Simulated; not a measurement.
A sound run on TlCrS2 (R3m), U = 6 eV on Cr d (DFT, PBE+U, PAW with the program's default frozen-core files, scalar-relativistic):

```yaml
crystal:
  lattice:
    - [1.769, 1.0213326262, 7.3066666667]
    - [-1.769, 1.0213326262, 7.3066666667]
    - [0.0, -2.0426652524, 7.3066666667]
  atoms:
    - { symbol: Cr, position: [0.0, 0.0, 0.0], spin: 3.0 }
    - { symbol: Tl, position: [0.1667, 0.1667, 0.1667] }
    - { symbol: S, position: [0.39, 0.39, 0.39] }
    - { symbol: S, position: [0.61, 0.61, 0.61] }
magnetization:
  spin_polarized: true
kpoints:
  mp_grid: { grid: [11, 11, 11] }
scf:
  occupations: { method: fermi_dirac, width: 0.05 }
hamiltonian:
  xc: pbe
  pseudopotentials: { kind: paw }
  hubbard: { sites: [{ species: Cr, l: d, u_eff: 6 }] }
output:
  forces: true
  stress: true
  eigenvalues: true
  hubbard: { sites: [{ species: Cr, l: d }] }
  populations: true
```

It converged in 14 iterations. Site moments (μB): Cr1 3.12, Tl2 -0.02, S3 -0.21, S4 -0.21. Cell moment 3.01 μB. Pressure 8.92 GPa.

The input is then changed, output keys apart:

```diff
+  max_iter: 50
-  hubbard: { sites: [{ species: Cr, l: d, u_eff: 6 }] }
+  hubbard: { sites: [{ species: Cr, l: d, u_eff: 20.0 }] }
```

Problem. How does the run end?

Solution. Self-consistency was reached. Free energy -16620.4070 eV against -16624.9040 eV (not comparable, since the functional, the files or the filling changed), cell moment 3.05 μB, pressure 20.22 GPa. These settings were drawn wide on purpose, so the numbers show their effect and aren't offered as converged values. The fault put in on purpose is an enormous or negative U; the log may name another complaint first.
```
basis.fft_grid_basis auto: the FFT boxes are laid along the combinations [[1, 0, -1], [0, 1, -1], [0, 0, 1]] of the cell's own vectors, 3.538, 3.538 and 7.587 Å long. The dense box has 24×24×54 points. Along the cell's own vectors, as sized, it would have 54×54×54, 5.06 times as many. Of the 6 symmetry operations that the crystal satisfies within crystal.symmetry.tolerance (time reversal apart; of …
Cr: projections on atomic orbitals take those of the free atom [Ne] 3s2 3p6 3d5 4s1, of charge +0.00 (hamiltonian.pseudopotentials.projection_atoms); the dataset's partial waves leave at most 7.0e-7 of an orbital's norm unspanned inside its sphere
Tl: projections on atomic orbitals take those of the free atom [Xe 4f14] 5d10 6s2 6p1, of charge +0.00 (hamiltonian.pseudopotentials.projection_atoms); the dataset's partial waves leave at most 3.0e-5 of an orbital's norm unspanned inside its sphere
S: projections on atomic orbitals take those of the free atom [Ne] 3s2 3p4, of charge +0.00 (hamiltonian.pseudopotentials.projection_atoms); the dataset's partial waves leave at most 1.6e-7 of an orbital's norm unspanned inside its sphere
Engine: dft
Pseudopotentials: kind: paw
Pseudopotential: Cr, paw, valence charge 14, recommended cutoff 420 eV (normal), Cr.paw
Pseudopotential: Tl, paw, valence charge 13, recommended cutoff 420 eV (normal), Tl.paw
Pseudopotential: S, paw, valence charge 6, recommended cutoff 420 eV (normal), S.paw
Functional definition: PBE
  parameter kappa = 0.804
  parameter beta = 0.06672455060314922
  exchange = pbe_x(kappa = kappa, mu = beta*pi^2/3)
  correlation = pbe_c(beta = beta)
[...]
  P = ⅓ Tr σ = 20.2167 GPa (202.167 kbar)
--- Band table (eV; the first three rows and the last of 292) ---
  k-point 0 ↑: bands = ["-60.7690", "-32.2475", "-32.2475", "-32.2339", "-4.3656", "-2.5188", "-1.8628", "-1.8586", "-1.8586", "-1.5365", "-1.5365", "-1.1875", "-0.2436", "-0.2436", "1.5233", "1.5233", "2.6411", "7.5434", "8.1480", "9.3463", "9.3463", "10.9842", "10.9842", "14.6307", "15.3392", "16.9448"]
  k-point 1 ↑: bands = ["-60.7679", "-32.2505", "-32.2482", "-32.2338", "-4.2667", "-2.7075", "-1.8735", "-1.8338", "-1.8297", "-1.5412", "-1.5338", "-1.0751", "-0.3173", "-0.1693", "1.5139", "1.7335", "2.6873", "7.5974", "7.9498", "9.2498", "9.2954", "10.4988", "10.9033", "14.8693", "15.5653", "16.6204"]
  k-point 2 ↑: bands = ["-60.7660", "-32.2579", "-32.2500", "-32.2332", "-4.0089", "-3.0917", "-1.9109", "-1.7620", "-1.7512", "-1.5610", "-1.5536", "-0.8030", "-0.4854", "0.0312", "1.5019", "2.2447", "2.8824", "7.0115", "8.2982", "8.8432", "8.9455", "9.7447", "10.7475", "14.5052", "14.8324", "16.1882"]
  k-point 145 ↓: bands = ["-56.5716", "-28.1120", "-28.1097", "-28.0991", "-4.4746", "-3.3219", "-1.8895", "-1.8471", "-1.8343", "-1.5782", "-1.5667", "2.2977", "4.9690", "7.7972", "8.0181", "8.3401", "8.6876", "9.3912", "13.6013", "15.3969", "16.3902", "17.0165", "18.1082", "18.5925", "18.9903", "19.0242"]
Occupation matrices written to <dir>
--- Löwdin populations: 4 sites ---
  site symbol       q [e]    m [muB]
     0     Cr     13.3526     4.6611
     1     Tl     12.8402    -0.0418
     2      S      6.3249    -0.8166
     3      S      6.3315    -0.8067
  spilling = 0.003864 (of n_electrons = 39.000000)
```

Time and hardware: of two timed runs behind this (inputs of 4 atoms), the shorter took 52 s of wall time and the longer 63 s, on 2 threads of Arm Neoverse V1. Launch command: `dft run input.yaml --threads 2 --pin off --max-ram 6144MiB --backend cpu --events-out ev --progress --plain --runs-dir out`. The hosts were shared, so the times are rough. The program was a development build.
